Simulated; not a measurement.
# Gradients around a point defect in ZnSe with oxygen replacing Se

Defect: oxygen replacing Se, neutral cell, 54 atoms; a supercell of ZnSe (zinc blende type, F-43m) built from an entry of the Crystallography Open Database (COD), with the ions relaxed around the defect (PBE).

Space group F-43m (No. 216); a = 17.0028 Å.

| site | Wyckoff | site symmetry | x | y | z |
| --- | --- | --- | --- | --- | --- |
| Zn1 | 16e | .3m | 0.4287 | 0.0713 | 0.4287 |
| Zn3 | 24g | 2.mm | 0.7500 | 0.0831 | 0.7500 |
| Zn5 | 48h | ..m | 0.7492 | 0.9164 | 0.5836 |
| Zn14 | 4d | -43m | 0.7500 | 0.7500 | 0.7500 |
| Zn18 | 16e | .3m | 0.0828 | 0.5828 | 0.9172 |
| O | 4a | -43m | 0.5000 | 0.0000 | 0.5000 |
| Se29 | 48h | ..m | 0.6635 | 0.0010 | 0.6635 |
| Se32 | 16e | .3m | 0.8334 | 0.8334 | 0.6666 |
| Se36 | 16e | .3m | 0.1664 | 0.6664 | 0.8336 |
| Se42 | 24f | 2.mm | 0.0000 | 0.6671 | 0.0000 |

One atom of each set is listed; the run and its k-mesh use a cell of 54 atoms with edges of 12.02, 12.02, 12.02 Å.

The numbers come from a DFT calculation (PBE, plane waves and PAW (field gradients read without the response of the frozen cores, which leaves them typically 4 to 6 % off), scalar-relativistic, 420 eV cutoff, Γ-centred 3×3×3 k-points, Fermi–Dirac smearing 0.01 eV).

C_Q = eQV_zz/h, which is 24.18 MHz for Q = 1 b and V_zz = 10²¹ V/m²; η = (V_xx − V_yy)/V_zz.

Moments used: Q(17O) = -25.58 mb; Q(67Zn) = 122.0 mb. A dash for C_Q marks nuclei without such a moment.

**Question.** What gradients do the nuclei at and around the defect feel?

**Answer.** The run is not spin-polarised.

| site | atoms alike | distance (Å) | V_zz (10²¹ V/m²) | η | C_Q (MHz) |
| --- | --- | --- | --- | --- | --- |
| O | 1 | 0.00 | 0.00 | – | 0 |
| Zn1 | 4 | 2.10 | -1.45 | 0.00 | -4.27 |
| Se29 | 12 | 3.93 | 5.44 | 0.38 | – |
| Zn5 | 12 | 4.69 | -0.32 | 0.68 | -0.956 |
| Se42 | 6 | 5.66 | 0.14 | 0.84 | – |
| Zn3 | 6 | 6.18 | -1.10 | 0.07 | -3.23 |
| Se32 | 4 | 6.94 | -0.61 | 0.00 | – |
| Se36 | 4 | 6.94 | -1.09 | 0.00 | – |
| Zn14 | 1 | 7.36 | 0.00 | – | 0 |
| Zn18 | 4 | 7.37 | 0.33 | 0.00 | 0.976 |

In the pure host every site is cubic and has no gradient, so all of these come from the defect and its images.

The impurity has 4 Zn at 2.10 Å.

The defect repeats with the cell of 54 atoms, so it feels its images. Zn3, Se32, Se36, Zn14 and Zn18 lie about as near to a second image as to the first, so V_zz and η there (zeros too) aren't those beside a lone defect. The relaxation keeps the site symmetry -43m of the start, so the impurity can't leave its site; a start off the site could end lower. With a gap of 0.8 eV on this mesh, small gradients can still move by 0.1 × 10²¹ V/m² or more as the k-mesh gets denser.

The relaxation (5 steps) took 8 min of wall time (29 min of CPU time) and 5.5 GiB at its peak, on 4 threads of Intel Xeon Platinum 8488C (Sapphire Rapids) (x86_64; 16 cores open to the job, memory cap 8.0 GiB, no GPU), a shared host with a load of 0.5 a core.
